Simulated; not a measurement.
**Run record: elastic constants by finite strains of SiC (P6_3mc)**

Computed with r²SCAN, all-electron LAPW, scalar-relativistic; not a measurement.

The cell comes from a PAW relaxation under the same functional.

Launched as:

```sh
dft run input.yaml --threads 2 --pin off --max-ram 5120MiB --backend cpu --events-out ev --progress --plain --runs-dir out
```

input.yaml:

```yaml
crystal:
  lattice:
    - [3.07533502362, 0.0, 0.0]
    - [-1.53766751181, 2.66331825561, 0.0]
    - [0.0, 0.0, 5.04822006547]
  atoms:
    - { symbol: Si, position: [0.333333333333, 0.666666666667, 0.004598765647] }
    - { symbol: Si, position: [0.666666666667, 0.333333333333, 0.504598765647] }
    - { symbol: C, position: [0.333333333333, 0.666666666667, 0.380401234353] }
    - { symbol: C, position: [0.666666666667, 0.333333333333, 0.880401234353] }
kpoints:
  mp_grid: { grid: [8, 8, 6] }
scf:
  occupations: { method: fixed }
hamiltonian:
  xc: r2scan
  pseudopotentials: { kind: all_electron, lapw: { basis_error: 0.001 } }
elastic:
  mode: relaxed_ion
  stencil: two_point
  amplitude: 0.005
```

The program printed:

```
Warning: RAYON_NUM_THREADS=2 ignored (pool sized by the plan → 2); use --threads N
LAPW: plane waves up to 9.917 Å⁻¹, error target 1.0e-3 eV per atom; small_component_spin mean_spin; C in spheres of 0.852 Å, 6 of its electrons in bands, Dirac shells []; Si in spheres of 0.975 Å, 12 of its electrons in bands, ...
Engine: dft, aarch64-unknown-linux-gnu
Pseudopotentials: kind: all_electron
Pseudopotential: Si, LAPW, valence charge 12, lapw/all_electron/scalar/gaussian/Si, Koelling and Harmon's equation, gaussian nucleus
Pseudopotential: C, LAPW, valence charge 6, lapw/all_electron/scalar/gaussian/C, Koelling and Harmon's equation, gaussian nucleus
Functional definition: r2SCAN
  parameter k0 = 0.174
  parameter k1 = 0.065
  parameter a1 = 4.9479
  exchange = r2scan_x(k0 = k0, k1 = k1, a1 = a1)
  correlation = r2scan_c
davidson cushion auto → on  (no smearing: the cushion is to keep the highest requested band from converging to the state above it; pin scf.eigensolver.cushion to override)
Crystal: 4 atoms, lattice volume = 41.348 Å³
Basis set: ecut = 374.7329420813849 eV, 699 PW (Γ), exchange–correlation at level 3
[... 194 lines left out ...]
  moduli (Voigt/Reuss/Hill, GPa): K = 227.33/227.29/227.31   G = 204.21/197.72/200.97   E = 465.66   ν = 0.159
  mechanically stable: yes (min eigenvalue of sym C = 164.83 GPa)
  where every solve meets its electron count the energy-path curvature estimates C_jj along a normal strain and C_jj − ¼(σ⁰_aa + σ⁰_bb) along a shear (ab), closely only under elastic.basis: deformed
  strain η (Voigt 11):  stress-route row diagonal C_11 = 532.56 GPa, energy-path curvature d²(F+E_count)/dδ²/Ω₀ = 532.56 GPa
         δ    σ_11 (GPa)             F (eV)   n_scf  n_hpsi   n_pw
    -5.000e-3      -2.7630      -17867.7481414       2   12678    699   relax 4 steps, max|allowed force component| 4.01e-6 eV/Å
     5.000e-3       2.5626      -17867.7483377       2   12677    699   relax 3 steps, max|allowed force component| 2.75e-6 eV/Å
  strain η (Voigt 33):  stress-route row diagonal C_33 = 573.21 GPa, energy-path curvature d²(F+E_count)/dδ²/Ω₀ = 573.28 GPa
         δ    σ_33 (GPa)             F (eV)   n_scf  n_hpsi   n_pw
    -5.000e-3      -2.9359      -17867.7480452       2    6037    699   relax 3 steps, max|allowed force component| 5.79e-6 eV/Å
     5.000e-3       2.7962      -17867.7481711       2    6035    699   relax 3 steps, max|allowed force component| 8.55e-6 eV/Å
  strain η (Voigt 23):  stress-route row diagonal C_44 = 164.83 GPa, energy-path curvature d²(F+E_count)/dδ²/Ω₀ = 164.87 GPa
         δ    σ_23 (GPa)             F (eV)   n_scf  n_hpsi   n_pw
    -5.000e-3      -0.8242      -17867.7494257       2   17200    699   relax 3 steps, max|allowed force component| 1.78e-5 eV/Å
     5.000e-3       0.8242      -17867.7494257       2   17206    699   relax 4 steps, max|allowed force component| 2.49e-6 eV/Å
```

The run converged.

Elastic constants:

Elastic constants of a crystal by Kohn-Sham DFT: slopes of the stress over finite engineering strains of the given cell, Voigt indices, Cartesian axes as in the input.

```json
{"Pressure at rest": "0.056 GPa", "Least elastic eigenvalue": "164.8 GPa", "Elastically stable": "yes"}
```

```tsv
index	elastic (GPa)
11	532.6
12	106.1
13	48.84
33	573.2
44	164.8
```

Elastic moduli:

Hill averages of a grain aggregate, Debye temperature from the mean sound speed over directions.

```
Bulk modulus                     : 227.3 GPa
Shear modulus                    : 201 GPa
Young modulus                    : 465.7 GPa
Poisson ratio                    : 0.1586
Bulk over shear modulus          : 1.131
Elastic anisotropy index         : 0.1644
Least young modulus              : 418.9 GPa
Largest young modulus            : 565.7 GPa
Longitudinal sound speed         : 12400 m/s
Transverse sound speed           : 7899 m/s
Elastic debye temperature        : 1183 K
Linear compressibility (x, y, z) : 1.451, 1.451, 1.497 1/TPa
```

**Strained cells**

Stress of each strained cell less that at rest, tension positive.

| strain component | strain | stress xx (GPa) | stress yy (GPa) | stress zz (GPa) | stress yz (GPa) | stress xz (GPa) | stress xy (GPa) | relaxation steps |
| --- | --- | --- | --- | --- | --- | --- | --- | --- |
| xx | -0.005 | -2.699 | -0.5366 | -0.2466 | 0 | 0 | 0 | 4 |
| xx | 0.005 | 2.627 | 0.5246 | 0.2416 | 0 | 0 | 0 | 3 |
| zz | -0.005 | -0.2531 | -0.2531 | -2.897 | 0 | 0 | 0 | 3 |
| zz | 0.005 | 0.2355 | 0.2355 | 2.835 | 0 | 0 | 0 | 3 |
| yz | -0.005 | -0.0023 | 0.0029 | -0.0029 | -0.8242 | 0 | 0 | 3 |
| yz | 0.005 | -0.0023 | 0.0029 | -0.0029 | 0.8242 | 0 | 0 | 4 |

Known limits: constants at zero field, no piezoelectric stiffening.

Cost: 9 min on 2 threads of Arm Neoverse V1 (shared host), peak memory 0.74 GiB.
